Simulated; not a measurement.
Set up this calculation, as the native input.

| Property | Result |
| --- | --- |
| Task | band structure |
| Functional | PBE |
| Potentials or basis | all-electron LAPW, scalar-relativistic |
| Cutoff | 299 eV (chosen from the basis error) |
| Basis error allowed | 0.002 eV/atom |
| k mesh | 8 × 8 × 8 |
| Occupations | fermi-dirac, width 0.05 eV |
| Spin | no spin polarisation |

Ga2AsP:

```
As Ga P
1.0
     1.96511    1.13456    6.41726
    -1.96511    1.13456    6.41726
     0.00000   -2.26911    6.41726
As Ga P
1 2 1
Direct
  0.87507 0.87507 0.87507
  0.49751 0.49751 0.49751
  0.00244 0.00244 0.00244
  0.37498 0.37498 0.37498
```

The cell comes from a database or a generator and needn't be the stable form of this composition.

One way to write it, as run:

input.yaml

```yaml
crystal:
  lattice:
    - [1.965109438, 1.134556463, 6.4172648725]
    - [-1.965109438, 1.134556463, 6.4172648725]
    - [0.0, -2.269112926, 6.4172648725]
  atoms:
    - { symbol: As, position: [0.87506653, 0.87506653, 0.87506653] }
    - { symbol: Ga, position: [0.49750896, 0.49750896, 0.49750896] }
    - { symbol: Ga, position: [0.0024443, 0.0024443, 0.0024443] }
    - { symbol: P, position: [0.37498022, 0.37498022, 0.37498022] }
kpoints:
  mp_grid: { grid: [8, 8, 8] }
  band_path:
    path:
      - [0.0, 0.0, 0.0]
      - [0.5, 0.0, 0.0]
      - [0.5, 0.1875049068, -0.1875049068]
    npoints: 10
scf:
  occupations: { method: fermi_dirac, width: 0.05 }
hamiltonian:
  xc: pbe
  pseudopotentials: { kind: all_electron, lapw: { basis_error: 0.002 } }
output:
  forces: true
  stress: true
  eigenvalues: true
```

Potentials or basis: all-electron LAPW, scalar-relativistic.

The run is started by

```bash
$ dft run input.yaml --threads 2 --pin off --max-ram 6144MiB --backend cpu --events-out ev --progress --plain --runs-dir out
```

Results of the run:

```yaml
Pressure: 2.7 GPa
Largest_force: 0.037 eV/Å
Band_gap_on_the_k_mesh: 1.00 eV, direct
Band_gap_along_the_path: 1.00 eV, direct
```

Wall time 71 s on 2 threads of Intel(R) Xeon(R) Platinum 8259CL CPU @ 2.50GHz (Skylake/Cascade Lake), on a shared host, peak memory 0.73 GiB.
